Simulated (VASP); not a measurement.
Crystal: MgBr2.

```
Br Mg
1.0
     3.81000    0.00000    0.00000
    -1.90500    3.29956    0.00000
     0.00000    0.00000    6.26000
Br Mg
2 1
Direct
  0.66667 0.33333 0.75000
  0.33333 0.66667 0.25000
  0.00000 0.00000 0.00000
```

- Program: VASP 6.6.1
- Task: single point
- Functional: PBE
- Potentials or basis: VASP PAW PBE potentials, release 64 (Br, Mg)
- Cutoff: 520 eV
- k mesh: 8 × 8 × 5
- Occupations: fermi-dirac, width 0.05 eV
- Spin: no spin polarisation

On this cell: pressure 0.7 GPa; largest force 0.360 eV/Å; band gap on the k mesh 4.26 eV, direct.

The same run follows on a disturbed copy (atoms moved at random, drawn with an rms of 0.05 Å):

```xyz
3
Lattice="3.8100 0.0000 0.0000 -1.9050 3.2996 0.0000 0.0000 0.0000 6.2600" Properties=species:S:1:pos:R:3 pbc="T T T"
Br    1.8743    1.0754    4.7097
Br   -0.0300    2.1912    1.6100
Mg   -0.0066    0.0231   -0.0236
```

Task: What does the disturbed cell give?

Result: The energy moves by +8.3 meV/atom; pressure 0.5 GPa; largest force 0.625 eV/Å; band gap on the k mesh 4.16 eV, direct.

Forces on the atoms (eV/Å):
```
Br   0.044  0.079  0.265
Br   0.021  0.026 -0.624
Mg  -0.066 -0.105  0.359
```

Stress tensor (GPa, compression positive):
```
 0.98  0.04 -0.07
 0.04  0.87 -0.13
-0.07 -0.13 -0.47
```

Caveats: an odd mesh through Γ misses points on the zone boundary, where band edges often lie; the cell's inner coordinates are idealised or old, which leaves forces on the atoms; this functional lacks dispersion, which binds the layers, so the pressure and a relaxed spacing across them are unreliable (some runs).

Timing: of two timed runs behind this (PBE single point; inputs of 3 atoms), the shorter needed 19 s of wall time and the longer 83 s, on one MPI rank of Intel Xeon Platinum 8559C (Emerald Rapids). Launch command: `mpirun -np 1 vasp_std > vasp.out`. The hosts were shared with other jobs.
